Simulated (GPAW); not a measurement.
# GaAs (P6_3mc) in GPAW: relaxation of cell and atoms with PBE+D3

Aim: the relaxation of cell and atoms of GaAs with PBE+D3.

All numbers are computed with GPAW 26.7.0; they aren't measurements. Logs are shortened: lines on timing, memory, paths and dates and some standing lists are left out, and cuts for length are marked. The log counts tension as positive stress, the text compression.

**1. The structure**

Symmetry: P6_3mc, No. 186, hexagonal system. Conventional cell: a = 3.994 Å, b = 3.994 Å, c = 6.586 Å, α = 90.00°, β = 90.00°, γ = 120.00°. Around As (site symmetry 3m) lie 4 Ga at 2.45 to 2.46 Å. Ga (site symmetry 3m) has 4 As at 2.45 to 2.46 Å as nearest neighbours.

Measurements of this composition are mostly on another form, of space group No. 216.

**2. Relaxation of cell and atoms, PBE+D3**

File run.py:

```python
from ase import Atoms
from ase.calculators.mixing import SumCalculator
from ase.filters import FrechetCellFilter
from ase.io import write
from ase.optimize import FIRE
from dftd3.ase import DFTD3
from gpaw import GPAW, PW

atoms = Atoms(['As', 'As', 'Ga', 'Ga'],
              cell=[[3.9935904432, 0.0, 0.0],
                    [-1.9967952216, 3.4585507761, 0.0],
                    [0.0, 0.0, 6.58610919]],
              scaled_positions=[[0.6666666667, 0.3333333333, 0.8740159],
                                [0.3333333333, 0.6666666667, 0.3740159],
                                [0.6666666667, 0.3333333333, 0.4999841],
                                [0.3333333333, 0.6666666667, 0.9999841]],
              pbc=True)

calc = GPAW(mode=PW(600),
            xc='PBE',
            kpts={'size': (6, 6, 3), 'gamma': True},
            occupations={'name': 'fermi-dirac', 'width': 0.05},
            nbands=18,
            convergence={'density': 1e-05, 'energy': 1e-05},
            maxiter=150,
            txt='gpaw.txt')
atoms.calc = SumCalculator([calc, DFTD3(method='pbe', damping='d3zero')])
opt = FIRE(FrechetCellFilter(atoms), trajectory='relax.traj', logfile='-')
done = opt.run(fmax=0.05, steps=60)
calc.write('gs.gpw')
write('result.traj', atoms)
print('Converged:', done)
print('Cell:', atoms.cell.cellpar().round(4))
print('Volume:', round(atoms.get_volume(), 4))
print(atoms.get_scaled_positions().round(5))
```

Potentials or basis: GPAW PAW data sets (gpaw-data 1.2.1), pw.

Run with:

```bash
> OMP_NUM_THREADS=1 python run.py
```

gpaw.txt:

```text
__  _  _
 | _ |_)|_||  |
 |__||  | ||/\| - 26.7.0

Input parameters:
  mode=PW(ecut=600.0),
  convergence={'density': 1e-05, 'energy': 1e-05},
  kpts=MonkhorstPack(size=(6, 6, 3), gamma=True),
  maxiter=150,
  nbands=18,
  occupations=Occupations(name='fermi-dirac', width=0.05),
  xc=XC(name='PBE')

Diagonalizing LCAO Hamiltonian
Converting LCAO to pw mode

        Ga
            As

            Ga
        As

Atoms  # Å, Bohr magnetons
|   | symbol |         x |        y |        z |    initial magnetic moments |
|---|--------|-----------|----------|----------|-----------------------------|
| 0 |     As |  1.996795 | 1.152850 | 5.756364 | ( 0.0000,  0.0000,  0.0000) |
| 1 |     As | -0.000000 | 2.305701 | 2.463310 | ( 0.0000,  0.0000,  0.0000) |
| 2 |     Ga |  1.996795 | 1.152850 | 3.292950 | ( 0.0000,  0.0000,  0.0000) |
| 3 |     Ga | -0.000000 | 2.305701 | 6.586004 | ( 0.0000,  0.0000,  0.0000) |

Unit cell  # Å
| periodic |         x |        y |        z |  lengths |     angles |
|----------|-----------|----------|----------|----------|------------|
|      yes |  3.993590 | 0.000000 | 0.000000 | 3.993590 |  90.000000 |
|      yes | -1.996795 | 3.458551 | 0.000000 | 3.993590 |  90.000000 |
|      yes |  0.000000 | 0.000000 | 6.586109 | 6.586109 | 120.000000 |

Number of symmetries: 6
Symmetry operations  # r_c * U_cc + t_c -> r_c
|   | kind |            matrix            |
|---|------|------------------------------|
| 0 |  σ   |  1, 1, 0,  0,-1, 0,  0, 0, 1 |
| 1 |  E   |  1, 0, 0,  0, 1, 0,  0, 0, 1 |
| 2 |  C3  |  0, 1, 0, -1,-1, 0,  0, 0, 1 |
| 3 |  σ   |  0,-1, 0, -1, 0, 0,  0, 0, 1 |
| 4 |  σ   | -1, 0, 0,  1, 1, 0,  0, 0, 1 |
| 5 |  C3  | -1,-1, 0,  1, 0, 0,  0, 0, 1 |

BZ-sampling:
  Number of BZ points: 108
  Number of IBZ points: 17

  Monkhorst-Pack size: [6, 6, 3]
  Monkhorst-Pack shift: [0.08333333333333333, 0.08333333333333333, 0.0]

K-points  # in reciprocal-cell coordinates
|     |                                coordinates |     weight |
|-----|--------------------------------------------|------------|
|   0 | (  0.00000000,   0.00000000,   0.00000000) | 0.00925926 |
|   1 | (  0.00000000,   0.00000000,   0.33333333) | 0.01851852 |
|   2 | (  0.16666667,   0.00000000,  -0.33333333) | 0.05555556 |
|   3 | (  0.16666667,   0.00000000,   0.00000000) | 0.05555556 |
|   4 | (  0.16666667,   0.00000000,   0.33333333) | 0.05555556 |
|   5 | (  0.33333333,  -0.16666667,   0.00000000) | 0.05555556 |
|   6 | (  0.33333333,  -0.16666667,   0.33333333) | 0.11111111 |
|   7 | (  0.33333333,   0.00000000,  -0.33333333) | 0.05555556 |
|   8 | (  0.33333333,   0.00000000,   0.00000000) | 0.05555556 |
|   9 | (  0.33333333,   0.00000000,   0.33333333) | 0.05555556 |
| ... |                                            |            |
|  16 | (  0.50000000,   0.50000000,   0.33333333) | 0.05555556 |

Plane wave coefficients: 3051
Cutoff: 600.0 eV

Spin-components: 1 (collinear spins)
Bands:           18
Projectors:      20
Spin-degeneracy: 2
Datatype:        complex128

Parallelization:
  kpt:    1
  domain: 1
  band:   1

Density:
  Valence electrons: 16.0
  Components: 1
  Grid points: [24 24 40]
  Charge: 0.0  # |e|

Potential:
  Grid points: [24 24 40]

species:
  As:
    name:    Arsenic
    Z:       33.0
    valence: 5
    core:    28
    charge:  0.0  # [|e|]
    compensation charges:
      type: gauss
      rc: 0.33  # [Å]
      lmax: 2
    cutoffs:
      filter: 1.87  # [Å]
      core: 2.96  # [Å]
    projectors
    | kind |    occ | energy [eV] | rcut [Å] |
    |------|--------|-------------|----------|
    |   4s |  2.000 |     -14.487 |    1.058 |
    |   4p |  3.000 |      -5.196 |    1.058 |
    |    s |        |      12.725 |    1.058 |
    |    p |        |      22.016 |    1.058 |
    |    d |        |       0.000 |    1.058 |

    Using partial waves for As as LCAO basis

  Ga:
    name:    Gallium
    Z:       31.0
    valence: 3
    core:    28
    charge:  0.0  # [|e|]
    compensation charges:
      type: gauss
      rc: 0.37  # [Å]
      lmax: 2
    cutoffs:
      filter: 2.06  # [Å]
      core: 4.17  # [Å]
    projectors
    | kind |    occ | energy [eV] | rcut [Å] |
    |------|--------|-------------|----------|
    |   4s |  2.000 |      -8.945 |    1.164 |
    |   4p |  1.000 |      -2.580 |    1.164 |
    |    s |        |      18.266 |    1.164 |
    |    p |        |      24.631 |    1.164 |
    |    d |        |       0.000 |    1.164 |

    Using partial waves for Ga as LCAO basis

Reference energy: -228775.290258  # eV

eigensolver:
  PPCG
  Converge bands: occupied
  niter=2

density mixing:
  MSR1-Mixer
  Pratt-step length: 0.05
  Maximum mixing coefficient: 0.75
  Old densities: 10
  SVD Regularization: 0.005
  Good broyden scale: 1.0
  Trust region scale: 1.0
  Backstep threshold: 4.0
  History deletion threshold: 6.0
  Fourier metric: weight=20.0, sigma=0.015

occupation numbers:
  Fermi-Dirac:
    width: 0.0500  # eV

poisson solver:
  ecut: 4800.0  # eV

xc functional:
  name: PBE with 2 nearest neighbor stencil

convergence criteria:
- Maximum integral of absolute [dens]ity change: 1e-05 electrons / valence electron
- Maximum [total energy] change in last 3 cyles: 1e-05 eV / valence electron
- Maximum integral of absolute [eigenst]ate change: 4e-08 eV^2 / valence electron
maximum number of iterations: 150

SCF iterations
|iter     | |      energy | eigst |  dens |
|---------|-|-------------|-------|-------|
|iter:   1| |  -16.587558 | -0.65 |       |
|iter:   2| |  -16.551974 | -2.96 | -0.89 |
|iter:   3| |  -16.399010 | -2.11 | -0.92 |
|iter:   4| |  -16.402628 | -3.76 | -1.52 |
|iter:   5| |  -16.403207 | -4.62 | -2.03 |
|iter:   6| |  -16.403255 | -5.89 | -2.78 |
|iter:   7| |  -16.403257c| -7.25 | -3.52 |
|iter:   8| |  -16.403258c| -8.04c| -4.08 |
|iter:   9| |  -16.403258c| -7.89c| -4.45 |
|iter:  10| |  -16.403258c| -8.66c| -5.30c|

Converged in 10 steps
Energy contributions relative to reference atoms: (reference = -228775.290258)
[... 1129 lines left out ...]
Reference energy: -228775.290258  # eV

eigensolver:
  PPCG
  Converge bands: occupied
  niter=2

density mixing:
  MSR1-Mixer
  Pratt-step length: 0.05
  Maximum mixing coefficient: 0.75
  Old densities: 10
  SVD Regularization: 0.005
  Good broyden scale: 1.0
  Trust region scale: 1.0
  Backstep threshold: 4.0
  History deletion threshold: 6.0
  Fourier metric: weight=20.0, sigma=0.015

occupation numbers:
  Fermi-Dirac:
    width: 0.0500  # eV

poisson solver:
  ecut: 4800.0  # eV

xc functional:
  name: PBE with 2 nearest neighbor stencil

convergence criteria:
- Maximum integral of absolute [dens]ity change: 1e-05 electrons / valence electron
- Maximum [total energy] change in last 3 cyles: 1e-05 eV / valence electron
- Maximum integral of absolute [eigenst]ate change: 4e-08 eV^2 / valence electron
maximum number of iterations: 150

SCF iterations
|iter     | |      energy | eigst |  dens |
|---------|-|-------------|-------|-------|
|iter:   1| |  -16.452725 | -2.86 |       |
|iter:   2| |  -16.452273 | -5.11 | -2.10 |
|iter:   3| |  -16.449333 | -4.27 | -2.14 |
|iter:   4| |  -16.449196 | -5.46 | -2.90 |
|iter:   5| |  -16.449187c| -6.75 | -3.41 |
|iter:   6| |  -16.449187c| -7.42c| -3.89 |
|iter:   7| |  -16.449187c| -8.09c| -4.72 |
|iter:   8| |  -16.449187c| -8.75c| -5.00c|

Converged in 8 steps
Energy contributions relative to reference atoms: (reference = -228775.290258)

Energy contributions:
  Kinetic:          43.885448
  Coulomb:         -39.136648
  Zero:              0.038149
  External:          0.000000
  Xc:              -21.235869
  Entropy:          -0.000536
  Spinorbit:         0.000000
  ----------------------------
  Free energy:     -16.449455
  Extrapolated:    -16.449187

dipole moment: (-0.000032, -0.000061, -13.129713)  # |e|*Ang

Fermi level: 4.808
Eigenvalues  # (at kpt = [0.000, 0.000, 0.000])
| band index |      eig [eV] | occ [0-2] |
|------------|---------------|-----------|
|          0 |        -7.899 |     2.000 |
|          1 |        -6.370 |     2.000 |
|          2 |        -1.892 |     2.000 |
|          3 |         3.446 |     2.000 |
|          4 |         3.446 |     2.000 |
|          5 |         4.444 |     1.999 |
[... 8 lines left out ...]
|         14 |        10.009 |     0.000 |
|         15 |        11.887 |     0.000 |
|        ... |               |           |
|         17 |        12.640 |     0.000 |

Gap: 0.292 eV
Transition (v -> c):
  (s=0, k=0, n=7, [0.00, 0.00, 0.00]) -> (s=0, k=0, n=8, [0.00, 0.00, 0.00])
No difference between direct/indirect transitions

Stress tensor  # eV/Ang^3
|         x |         y |         z |
|-----------|-----------|-----------|
| -0.009028 |  0.000000 |  0.000000 |
|  0.000000 | -0.009028 |  0.000000 |
|  0.000000 |  0.000000 | -0.009124 |

Forces  # eV/Ang
|        x |        y |        z |
|----------|----------|----------|
| -0.00000 | -0.00000 |  0.02599 |  # As   0
|  0.00000 |  0.00000 |  0.02603 |  # As   1
|  0.00000 |  0.00000 | -0.02598 |  # Ga   2
|  0.00000 | -0.00000 | -0.02599 |  # Ga   3

# Writing to gs.gpw (mode='')
```

Wall time 60 s (1 thread of Intel Xeon Platinum 8488C (Sapphire Rapids), shared host); peak memory 0.22 GiB.

What came out:

| Item | Value |
| --- | --- |
| Free energy | -17.3119 eV |
| Relaxed volume | 23.46 Å³/atom |
| Relaxed cell | a = 4.035 Å, b = 4.035 Å, c = 6.654 Å, α = 90.00°, β = 90.00°, γ = 120.00° |
| Space group after relaxing (to 0.05 Å) | P6_3mc (No. 186) |
| Energy gained by relaxing | 5.3 meV/atom |
| Ionic steps | 6 |
| Pressure after relaxing | 0.1 GPa |
| Largest force after relaxing | 0.021 eV/Å |
| Band gap on the k mesh | 0.29 eV, direct |
| Dispersion energy per atom | -0.216 eV |

Forces on the atoms (eV/Å):
```
As   0.000  0.000  0.021
As   0.000  0.000  0.021
Ga   0.000  0.000 -0.021
Ga   0.000  0.000 -0.021
```

Step by step:
| step | energy change (eV) | largest force (eV/Å) | pressure (GPa) | volume (Å³) |
| --- | --- | --- | --- | --- |
| 1 | 0.0000 | 0.0316 | 2.35 | 90.97 |
| 2 | -0.0032 | 0.0239 | 2.16 | 91.20 |
| 3 | -0.0087 | 0.0106 | 1.79 | 91.64 |
| 4 | -0.0146 | 0.0049 | 1.29 | 92.25 |
| 5 | -0.0193 | 0.0172 | 0.71 | 93.01 |
| 6 | -0.0213 | 0.0210 | 0.11 | 93.84 |

Final structure:
```yaml
crystal:
  lattice:
    - [4.03532, 0.00000, 0.00000]
    - [-2.01766, 3.49469, 0.00000]
    - [0.00000, 0.00000, 6.65407]
  atoms:
    - { symbol: As, position: [0.66667, 0.33333, 0.87370] }
    - { symbol: As, position: [0.33333, 0.66667, 0.37370] }
    - { symbol: Ga, position: [0.66667, 0.33333, 0.50030] }
    - { symbol: Ga, position: [0.33333, 0.66667, 0.00030] }
```

Levels at points of the mesh, in eV from the valence-band top:
```
           k point  band 4  band 5  band 6  band 7  band 8  band 9  band 10  band 11  band 12  band 13
(0.00, 0.00, 0.00)   -1.20   -1.20   -0.20    0.00    0.00    0.29     0.67     3.51     3.51     3.87
(0.50, 0.50, 0.00)   -5.72   -3.96   -2.60   -2.33   -1.17    1.36     2.23     3.79     4.55     5.52
```

Caveat: the real-space grid changes only in steps as the cell moves.
